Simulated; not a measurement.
The calculation used DFT PBE, scalar-relativistic, plane waves, PAW. Settings: cutoff 420 eV, Γ-centred meshes spaced at most about 0.3 Å⁻¹ (2π included), Gaussian smearing. No spin polarisation in the final relaxations.

Temperature and zero-point effects are left out.

Compare these two cells of SiS₂, each relaxed at this level.

A.

```xyz
6
Lattice="-2.8231 2.8231 4.3632 2.8231 -2.8231 4.3632 2.8231 2.8231 -4.3632" Properties=species:S:1:pos:R:3 pbc="T T T"
Si    0.0000    0.0000    0.0000
Si    0.0000    2.8231    2.1816
S     1.2079    1.4115    1.0908
S    -1.4115    1.6152    3.2724
S     1.6152    1.4115    5.4540
S     4.2346    1.2079   -1.0908
```

B.

```xyz
6
Lattice="-3.1972 5.5011 2.7970 3.1972 -5.5011 2.7970 3.1972 5.5011 -2.7970" Properties=species:S:1:pos:R:3 pbc="T T T"
Si    0.0000    0.0000    4.1955
Si    0.0000    0.0000    1.3985
S     2.0422    4.3489    2.7970
S     1.1549    1.1522    0.0000
S     1.1549   -1.1522    2.7970
S     2.0422    6.6533    0.0000
```

Question: Which would you expect to be lower, and how large is the difference?

Answer: B is lower, by 51 meV/atom. A has space group I-42d (No. 122), 23.2 Å³/atom and a gap of 3.29 eV on its mesh; B has space group Ibam (No. 72), 32.8 Å³/atom and a gap of 3.09 eV. In A, around Si lie 4 S at 2.15 Å; S is surrounded by 2 Si at 2.15 Å. In B, Si is surrounded by 4 S at 2.15 Å and 2 Si at 2.80 Å; around S lie 2 Si at 2.15 Å. Origin: A is a cell as deposited in COD, relaxed; B is a cell as deposited in COD, relaxed.

No dispersion correction is applied, so the spacing and binding between layers, chains or molecules are poorly described (Ibam), and this can change margins and order among such cells. Kohn–Sham gaps at this level usually fall short of measured ones.

Cost: of two of the runs behind this (PBE cell relaxation; inputs of 6 atoms), the shorter took 23 s of wall time and the longer 63 s, on one thread of Arm Neoverse V1. Launch command: `dft run input.yaml --threads 1 --pin off --max-ram 2560MiB --backend cpu --events-out ev --progress --plain --runs-dir out`. The hosts were shared, and the program was a development build.
